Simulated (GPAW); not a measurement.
MnS:

```
Mn S
1.0
     0.00000    2.60450    2.60450
     2.60450    0.00000    2.60450
     2.60450    2.60450    0.00000
Mn S
1 1
Direct
  0.00000 0.00000 0.00000
  0.50000 0.50000 0.50000
```

```yaml
Program: GPAW 26.7.0
Task: relaxation of cell and atoms
Functional: RPBE
Dispersion: D4
Potentials_or_basis: the program's PAW data sets (release 1.2.1) made for this functional
Cutoff: 600 eV
Basis: pw
k_mesh: 9 × 9 × 9
Occupations: fermi-dirac, width 0.05 eV
Spin: collinear spin, ferromagnetic start
Starting_moments: "[4.0, 0.0] μB"
```

At the start: pressure -6.6 GPa; volume 17.67 Å³/atom.

Problem. How do energy, volume and symmetry change on relaxing?

Solution. Over 5 steps the energy falls by 47.6 meV/atom and the volume is 15.16 Å³/atom (-14.2 %); space group Fm-3m (No. 225, to 0.05 Å); moment 4.16 μB per cell.

Step by step:
```csv
step,energy change (eV),largest force (eV/Å),pressure (GPa),volume (Å³)
1,0.0000,0.0000,-6.57,35.33
2,-0.0208,0.0000,-5.87,34.79
3,-0.0944,0.0000,-0.73,31.05
4,-0.0950,0.0000,-0.29,30.60
5,-0.0953,0.0000,-0.07,30.32
```

Final structure:
```
Mn S
1.0
     0.00000    2.47499    2.47499
     2.47499    0.00000    2.47499
     2.47499    2.47499    0.00000
Mn S
1 1
Direct
  0.00000 0.00000 0.00000
  0.50000 0.50000 0.50000
```

Caveat: each step starts from the last one's moments, so a moment once lost doesn't come back; the real-space grid changes only in steps as the cell moves; the volume moved by -14 % from the deposited cell, more than functionals usually miss; a cell with one magnetic atom can't hold antiferromagnetic order, which such compounds often take; pairwise dispersion overbinds metals, which lowers pressure and volume.

The RPBE+D4 cell relaxation behind this (2 atoms in its input) needed 5.1 min (wall time) on one thread of Arm Neoverse V1. The host was shared with other jobs.
